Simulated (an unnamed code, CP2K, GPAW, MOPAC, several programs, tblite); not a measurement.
## Many methods on one cell: SnSeS (P3m1)

SnSeS (P3m1) from a database structure, relaxed with r2SCAN+rVV10 in the unnamed code, was computed with several methods. It is trigonal, P3m1 (No. 156); conventional cell a = 3.744 Å, c = 6.097 Å, 24.67 Å³ an atom. Around Sn lie 3 S at 2.60 Å and 3 Se at 2.68 Å; around Se lie 3 Sn at 2.68 Å; around S lie 3 Sn at 2.60 Å. Calculated for a static, non-magnetic cell.

```cif
data_structure
_symmetry_space_group_name_H-M 'P3m1'
_symmetry_Int_Tables_number 156
_cell_length_a 3.7436
_cell_length_b 3.7436
_cell_length_c 6.0968
_cell_angle_alpha 90.000
_cell_angle_beta 90.000
_cell_angle_gamma 120.000
_cell_volume 74.00
loop_
_atom_site_label
_atom_site_type_symbol
_atom_site_symmetry_multiplicity
_atom_site_Wyckoff_symbol
_atom_site_fract_x
_atom_site_fract_y
_atom_site_fract_z
_atom_site_occupancy
Sn1 Sn 1 b 0.33333 0.66667 0.00783 1
Se1 Se 1 a 0.00000 0.00000 0.74672 1
S1 S 1 c 0.66667 0.33333 0.24545 1
```

Gaps and times are for a single point on this cell; volume and bulk modulus come from each method's own relaxation or energy curve at fixed shape, which is too stiff where a cell has free coordinates or axes. Times are rough, from shared hosts (Arm Neoverse V1), and each method has its own mesh and cell size. A double dagger marks a value from a curve with shape and coordinates held. A star marks a curve whose lowest point is an end point. PM6 (MOPAC), PM7 (MOPAC), GFN1-xTB (tblite), GFN2-xTB (tblite) treat a cluster of cells at its zone centre, which samples few k points: where these miss a band edge, the gap comes out too large for that reason alone. Gaps from k meshes are read at a limited set of points (mesh, symmetry points, PBE's band edges), so each method's own least gap may be somewhat smaller. xTB and the PM methods were fitted mostly to molecules, and can miss a solid's gap by electronvolts. Minimal bases can be far off for gaps. Curves at held shape can't give the bulk modulus of a layered or molecular crystal, so none is listed. GLLB-SC's gap includes the derivative discontinuity. d marks a direct gap, i an indirect one (no mark: not told apart), a dash a value that wasn't computed or didn't pass its checks.

```tsv
method	kind	gap (eV)	own volume (Å³/atom)	bulk modulus (GPa)	atoms computed	processor time
light PBE (260 eV and a coarse mesh)	light plane-wave	0.92 i	–	–	3	2.1 s
GFN1-xTB (tblite)	tight binding	1.28	22.41*‡	–	54	–
PM6 (MOPAC)	semi-empirical	4.84	–	–	54	–
PM7 (MOPAC)	semi-empirical	4.94	–	–	54	–
PBE/SZV (CP2K)	small basis	1.13 d	27.43*‡	–	3	–
GFN2-xTB (tblite)	tight binding	0.42	–	–	54	–
PBE/single zeta (GPAW)	small basis	0.96 d	–	–	3	–
PBE	semilocal	0.92 i	–	–	3	14 s
PBE/DZVP (CP2K)	small basis	0.91 i	26.26‡	–	3	–
r2SCAN	semilocal	1.22 i	–	–	3	29 s
GLLB-SC (GPAW)	model potential	1.76	–	–	3	–
```

Against r2SCAN (1.22 eV) and with closed or daggered gaps left aside, the nearest gap at the points sampled is that of GFN1-xTB (tblite) (+0.06 eV) and the farthest that of PM7 (MOPAC) (+3.72 eV). r2SCAN is only a yardstick of convenience: semilocal gaps usually lie below measured ones, which GLLB-SC and hybrids aim to mend.

Spin-orbit coupling is left out, which matters wherever the heavy atoms make up the band edges.
